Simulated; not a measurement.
A plane-wave DFT run (scalar-relativistic PAW potentials unless the input names others): input and command.

```yaml
crystal:
  lattice:
    - [-1.9522256493, -3.3813540124, 0.0]
    - [1.9522256493, -3.3813540124, 0.0]
    - [0.0, -4.5086974402, 12.901566]
  atoms:
    - { symbol: Xx, position: [0.2709612149, 0.2709612149, 0.0935535] }
    - { symbol: Si, position: [-0.0623887851, -0.0623887851, 0.5935535] }
    - { symbol: Si, position: [0.1042695482, 0.1042695482, 0.8435535] }
    - { symbol: Si, position: [0.4376195482, 0.4376195482, 0.3435535] }
    - { symbol: Ge, position: [-0.2709942149, -0.2709942149, 0.906446] }
    - { symbol: Ge, position: [0.0623557851, 0.0623557851, 0.406446] }
    - { symbol: Ge, position: [0.2290141185, 0.2290141185, 0.656446] }
    - { symbol: Ge, position: [0.5623641185, 0.5623641185, 0.156446] }
basis:
  ecutwfc: 420
kpoints:
  mp_grid: { grid: [10, 10, 3] }
hamiltonian:
  xc: pbesol
scf:
  occupations: { method: gaussian, width: 0.03 }
  max_iter: 60
output:
  forces: true
  eigenvalues: true
  stress: true
```

```bash
dft run input.yaml --threads 2 --pin off --max-ram 5120MiB --backend cpu --events-out ev --progress --plain --runs-dir out
```

Will this input run?

The program refuses it, because of an unknown element (crystal.atoms[0].symbol: "Si" → "Xx"). With the sound run's settings it is accepted.

Abridged log:
```
Error: YAML parse error: error: line 7 column 17: `Xx` is not an element symbol (H … Og, case-exact)
 --> <input>:7:17
  |
5 |     - [0.0, -4.5086974402, 12.901566]
6 |   atoms:
7 |     - { symbol: Xx, position: [0.2709612149, 0.2709612149, 0.0935535] }
  |                 ^ `Xx` is not an element symbol (H … Og, case-exact)
8 |     - { symbol: Si, position: [-0.0623887851, -0.0623887851, 0.5935535] }
9 |     - { symbol: Si, position: [0.1042695482, 0.1042695482, 0.8435535] }
  |
```